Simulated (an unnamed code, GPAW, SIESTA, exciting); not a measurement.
# TiRh3: 4 runs at one level of theory

```
CELL_PARAMETERS angstrom
3.82200 0.00000 0.00000
0.00000 3.82200 0.00000
0.00000 0.00000 3.82200
ATOMIC_POSITIONS crystal
Rh 0.50000 0.50000 0.00000
Rh 0.50000 0.00000 0.50000
Rh 0.00000 0.50000 0.50000
Ti 0.00000 0.00000 0.00000
```

Alike in all runs: task equation of state; functional PBEsol; k mesh 7 × 7 × 7; occupations fermi-dirac, width 0.05 eV; no spin polarisation; no spin-orbit coupling.

| program and potentials | plane-wave cutoff (eV) | notes | equilibrium volume (Å³/atom) | bulk modulus (GPa) |
| --- | --- | --- | --- | --- |
| SIESTA, files PseudoDojo sr-pbesol-0.4.1-standard, DZP (energy shift 0.003 Ry; two zetas on semicore shells) | - | atomic basis | 13.86 | 256.0 |
| GPAW, PAW data sets generated for this functional | 600 | - | 13.82 | 255.2 |
| exciting, all-electron LAPW+lo, shipped species files, valence relativity iora* | - | - | 13.74 | 259.8 |
| unnamed code, all-electron LAPW, scalar-relativistic | - | - | 13.72 | 259.2 |

The equilibrium volume spans 13.72 (unnamed code, all-electron LAPW, scalar-relativistic) to 13.86 Å³/atom (SIESTA, files PseudoDojo sr-pbesol-0.4.1-standard, DZP (energy shift 0.003 Ry; two zetas on semicore shells)), with all-electron results at 13.72 to 13.74. The bulk modulus spans 255.2 (GPAW, PAW data sets generated for this functional) to 259.8 GPa (exciting, all-electron LAPW+lo, shipped species files, valence relativity iora*), with all-electron results at 259.2 to 259.8. Rows in atomic bases carry the error of their basis and grid, which can be large. For a metal such a mesh isn't converged, which the comparison doesn't need.

The functional is the same throughout but for its coding, so the spread measures potentials, basis and numerics; runs on potential files found faulty are left out.

Wall times with 4 atoms in the input: PBEsol equation of state in the unnamed code, 2 min on 2 threads of Arm Neoverse V1. The times give a sense of scale. The hosts were shared, so the times are rough. The unnamed code was a development build.
